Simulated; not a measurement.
# BaReH9: a ladder of calculations

Cell of run 1: a Materials Project structure (computed, not necessarily an observed phase).

Space group Cmcm (No. 63); a = 5.2075, b = 9.4072, c = 9.3657 Å.

```
site  Wyckoff  site symmetry       x       y       z
  Ba       4a          2/m..  0.0000  0.0000  0.0000
  Re       4c            m2m  0.5000  0.1841  0.2500
  H5       8f            m..  0.5000  0.1106  0.0853
  H9      16h              1  0.7432  0.2500  0.3516
 H17       8g            ..m  0.7136  0.0451  0.2500
 H21       4c            m2m  0.5000  0.3624  0.2500
```

One atom of each set is listed; the run and its k-mesh use a cell of 22 atoms with edges of 5.38, 5.38, 9.37 Å.

All runs are DFT with the program (plane waves and PAW, scalar-relativistic unless spin–orbit coupling is named, Γ-centred meshes, Fermi–Dirac smearing where given) in this cell.

Run 1: PBE, atoms as given; 420 eV, 6×6×3 k-points, smearing 0.02 eV.
Run 2: r2SCAN, atoms as given; 500 eV, 6×6×3 k-points, smearing 0.02 eV.
Run 3: PBE with spin–orbit coupling, atoms as given; 420 eV, 6×6×3 k-points, smearing 0.02 eV.

Question: What does each run give, and what moves the gradients most?

Answer: 

| run | Ba V_zz (η) | Re V_zz (η) | H5 V_zz (η) | H9 V_zz (η) | H17 V_zz (η) |
| --- | --- | --- | --- | --- | --- |
| 1 | -5.07 (0.36) | -2.82 (0.92) | 1.23 (0.15) | 1.16 (0.13) | 1.14 (0.16) |
| 2 | -5.32 (0.28) | -2.54 (0.97) | 1.21 (0.16) | 1.14 (0.14) | 1.13 (0.17) |
| 3 | -5.10 (0.36) | -2.93 (0.89) | 1.23 (0.15) | 1.16 (0.13) | 1.14 (0.16) |

V_zz in 10²¹ V/m²; 5 of the 6 sets of like atoms are followed. Against run 1, the gradient tensors on these sites move by at most 0.31 in run 2 (Ba), 0.11 in run 3 (Re). Taken one at a time, the functional (r2SCAN with its higher cutoff) moves the tensors on these sites by up to 0.31 (largest principal value of the change, on Ba), spin–orbit coupling by 0.11 (Re).

In run 2 the atoms aren't at the calculated equilibrium (largest force 0.26 eV/Å).

Cost: 3 timed runs behind this (inputs of 22 atoms) took 50 s to 6.3 min of wall time each, on one thread of Arm Neoverse N1. Launch command: `dft run input.yaml --threads 1 --pin off --max-ram 2560MiB --backend cpu --events-out ev --progress --plain --runs-dir out`. The hosts were shared with other jobs. The program was a development build.
